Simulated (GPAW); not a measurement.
Runs of GPAW 26.7.0 on TaN. Symmetry: Fm-3m, No. 225, cubic system. The conventional cell has a = 4.423 Å, b = 4.423 Å, c = 4.423 Å, α = 90.00°, β = 90.00°, γ = 90.00°. Ta (site symmetry m-3m) has 6 N at 2.21 Å as nearest neighbours. Around N (site symmetry m-3m) lie 6 Ta at 2.21 Å. The cell comes from a database or a generator and needn't be the stable form of this composition.

| task | level | potentials or basis | cell | k mesh | cutoff (eV) | smearing | maxiter | optimizer | fmax | max steps | target pressure | grid spacing | mesh quality | gap on the mesh (eV) | pressure (GPa) |
| --- | --- | --- | --- | --- | --- | --- | --- | --- | --- | --- | --- | --- | --- | --- | --- |
| relaxation of cell and atoms | LDA | the program's PAW data sets (release 1.2.1) made for this functional, pw | relaxed to 20 GPa | 10 × 10 × 10 | 800 | fermi-dirac 0.05 eV | 150 | BFGS | 0.02 eV/Å | 60 | 20 GPa | - | not flagged | none | 19.9 |
| single point | PBE | GPAW PAW data sets (gpaw-data 1.2.1), pw | as given | 10 × 10 × 10 | 800 | gaussian 0.011 eV | 150 | - | - | - | - | - | not flagged | none | -1.6 |
| relaxation of cell and atoms | RPBE | the program's PAW data sets (release 1.2.1) made for this functional, pw | relaxed to 5 GPa | 10 × 10 × 10 | 800 | fermi-dirac 0.05 eV | 150 | BFGS | 0.02 eV/Å | 40 | 5 GPa | - | not flagged | none | 5.0 |
| band structure | LDA | the program's PAW data sets (release 1.2.1) made for this functional, pw | as given | 10 × 10 × 10 | 800 | fermi-dirac 0.05 eV | 150 | - | - | - | - | - | not flagged | - | -19.0 |
| band structure | PBEsol | PAW data sets generated in the run's folder for this functional, pw | as given | 10 × 10 × 10 | 800 | fermi-dirac 0.05 eV | 150 | - | - | - | - | - | not flagged | - | (a) |
| single point | HSE03 | GPAW PAW data sets (gpaw-data 1.2.1), pw | as given | 4 × 4 × 4 | 600 | fermi-dirac 0.05 eV | 60 | - | - | - | - | - | coarse | none | - |

Alike in all rows: no spin polarisation.

Task: Estimate the missing entries.

Result: (a) -11.1.

Caveats: some runs use coarse meshes; the real-space grid changes only in steps as the cell moves (some runs); spin-orbit coupling is left out, which moves the levels of the heavy elements (some runs); so large a pressure means that the cell lies far from this level's equilibrium, or that cutoff or potentials fall short (some runs); exact exchange converges slowly with the k mesh, and this mesh is small (some runs); the PAW data sets were made with another functional, which shifts forces and pressure a little (some runs).

A k mesh can miss the band edges, and the runs leave out spin-orbit coupling on Ta.

A gap of «none» marks a metal or a gap under the smearing width.

Wall time of the runs with 2 atoms in the input: PBE single point, 34 s on one thread; LDA band structure, 47 s on one thread; LDA cell relaxation, 89 s on one thread; PBEsol band structure, 91 s on one thread; RPBE cell relaxation, 2.2 min on one thread; HSE03 single point, 10 min on 4 MPI ranks. They ran on Arm Neoverse V1 or Intel Xeon Platinum 8259CL (Skylake/Cascade Lake). The times give a sense of scale, and aren't a controlled comparison. The hosts were shared, so the times are rough.
